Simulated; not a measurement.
A series in volume scale on Sb2Au

Results calculated with an electronic-structure code, not measured. Free energy against uniform scaling of the volume at fixed shape and fractions; periodic cell, basis, potentials, k mesh and filling as listed.

The cell before it is scaled or strained (space group Fm-3m, No. 225):
```
CELL_PARAMETERS angstrom
0.00000 3.32800 3.32800
3.32800 0.00000 3.32800
3.32800 3.32800 0.00000
ATOMIC_POSITIONS crystal
Sb 0.25000 0.25000 0.25000
Sb 0.75000 0.75000 0.75000
Au 0.00000 0.00000 0.00000
```

Settings of every row: functional PBE; dispersion none; potentials PAW; wave cutoff 500 eV; density cutoff 2000 eV; k mesh 6x6x6; k shift 0x0x0; occupations fermi dirac; smearing width 0.1 eV; spin none.

Limits: coarse k mesh, up to 40 meV an atom off; no spin-orbit coupling, which can matter with elements this heavy.

| row | volume scale | V (Å³/atom) | pressure (GPa) | energy above lowest point (meV/atom) |
| --- | --- | --- | --- | --- |
| 1 | 0.88 | 21.624 | ? | ? |
| 2 | 0.92 | 22.607 | 20.74 | 246.7 |
| 3 | 0.96 | 23.59 | 14.4 | 139.6 |
| 4 | 1 | 24.573 | 9.28 | 67.5 |
| 5 | 1.04 | 25.556 | 5.15 | 23.7 |
| 6 | 1.08 | 26.539 | 1.82 | 2.6 |
| 7 | 1.12 | 27.522 | -0.87 | 0 |

Question: what pressure and energy above lowest point should row 1 give?

Worked fit of pressure. Take u = (V_r/V)^(2/3) − 1 with V_r = 25.065 Å³ an atom, which is twice the finite (Eulerian) strain; such expansions in the strain, on which the Birch-Murnaghan equation of state is built, carry the rest volume and the bulk modulus. The shown rows have u = 0.07123, 0.04126, 0.0133, -0.01285, -0.03738, -0.06044. Least squares give pressure = 7.104 + 157.669 × u + 448.08 × u² + 365.5 × u³ GPa; a parabola predicts inner rows, each left out in turn, worse (root mean square 0.034 against 0.004 GPa). All shown rows lie on it to the printed digit. The pressure vanishes at u = -0.0526, or V = 27.18 Å³ an atom, and there the bulk modulus at fixed shape and fractions is B = −V dP/dV = (2/3)(1 + u) dP/du = 71.7 GPa. The withheld row has u = 0.10345, so the fit gives 7.104 + 157.669 × (0.10345) + 448.08 × (0.10345)² + 365.5 × (0.10345)³ = 28.61 GPa.

The calculation gave 28.58 GPa. The fit lies 0.03 GPa (0.1 % of the column's range) above it; its largest miss of a shown row is 0.00 GPa. This row lies beyond the range of the fit.

Worked fit of energy above lowest point. Take u = (V_r/V)^(2/3) − 1 with V_r = 25.065 Å³ an atom, which is twice the finite (Eulerian) strain; such expansions in the strain, on which the Birch-Murnaghan equation of state is built, carry the rest volume and the bulk modulus. The shown rows have u = 0.07123, 0.04126, 0.0133, -0.01285, -0.03738, -0.06044. Least squares give energy above lowest point = 42.42 + 1668.15 × u + 16379.7 × u² + 6508 × u³ meV/atom; a parabola predicts inner rows, each left out in turn, worse (root mean square 0.6 against 0.035 meV/atom). All shown rows lie on it to the printed digit. Its lowest point lies at u = -0.0526, or V = 27.18 Å³ an atom, and the curvature there gives the bulk modulus at fixed shape and fractions, B = (4/9)(1 + u)² E″(u)/V = 72.2 GPa. The withheld row has u = 0.10345, so the fit gives 42.42 + 1668.15 × (0.10345) + 16379.7 × (0.10345)² + 6508 × (0.10345)³ = 397.5 meV/atom.

The calculation gave 397.1 meV/atom. The fit lies 0.4 meV/atom (0.1 % of the column's range) above it; its largest miss of a shown row is 0.0 meV/atom. This row lies beyond the range of the fit.

Timing: 7 timed runs behind this (inputs of 3 atoms) needed 1.7 to 1.9 s of wall time each (median 1.8 s), on one thread of Arm Neoverse V2. The hosts were shared with other jobs. The program was a development build.
